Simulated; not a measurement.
Clean, relaxed (100) surface of SnS₂, space group P-3m1 (No. 164) (top face towards +c; atoms held fixed, by place in the list: 1, 2, 3, 4):

```xyz
9
Lattice="3.6513 0.0000 0.0000 0.0000 6.0589 0.0000 0.0000 0.0000 25.4323" Properties=species:S:1:pos:R:3 pbc="T T T"
S     0.0000    4.5851    8.5000
Sn    1.8257    0.0000    9.5540
S     0.0000    1.4738   10.6081
S     1.8257    4.5851   11.6621
Sn    0.0000   -0.0679   12.7417
S     1.8257    1.5263   13.6859
S     0.0000    4.6472   14.9073
Sn    1.8257    0.2345   15.8372
S     0.0000    1.1306   17.2104
```

Method: DFT PBEsol, scalar-relativistic, plane waves, PAW. Cutoff 420 eV; k points 7×5×1 on the computed 9-atom cell (Γ-centred); Gaussian smearing, width 0.05 eV; no spin polarisation. A dipole correction removes the field between periodic images along c.

N2 is adsorbed on the top face, one adsorbate per 22.1 Å², and relaxed from 2 starting sites (fractions of a and b). E_ads counts from the clean slab and the free adsorbate (spin-polarised where it has unpaired electrons); negative means bound. Heights count from the highest slab atom after relaxation. With the adsorbate the cell is lengthened along c to keep the vacuum.

| start | ends at | E_ads (eV) | height (Å) |
| --- | --- | --- | --- |
| top (S) at (0.00, 0.19) | not bound | -0.01 | 3.76 |
| hollow (over Sn) at (0.50, 0.04) | not bound | -0.05 | 1.16 |

It doesn't bind at this level of theory (ends above -0.1 eV count as unbound; no dispersion correction).

Each end is the local minimum or symmetric point that its start leads to.

Wall time of the runs, where recorded: PBEsol cell relaxation (3 atoms), 3.9 s on 4 threads; PBEsol relaxation (4 runs, 2 to 11 atoms), 28 s to 17 min each on 1 to 2 threads. They ran on AMD EPYC 7R13 (Zen 3) or Arm Neoverse V1 (where recorded). Launch command of the longest: `dft run input.yaml --threads 2 --pin off --max-ram 5120MiB --backend cpu --events-out ev --progress --plain --runs-dir out`. This isn't a like-for-like benchmark. Some hosts were shared, so the times are rough. The program was a development build.
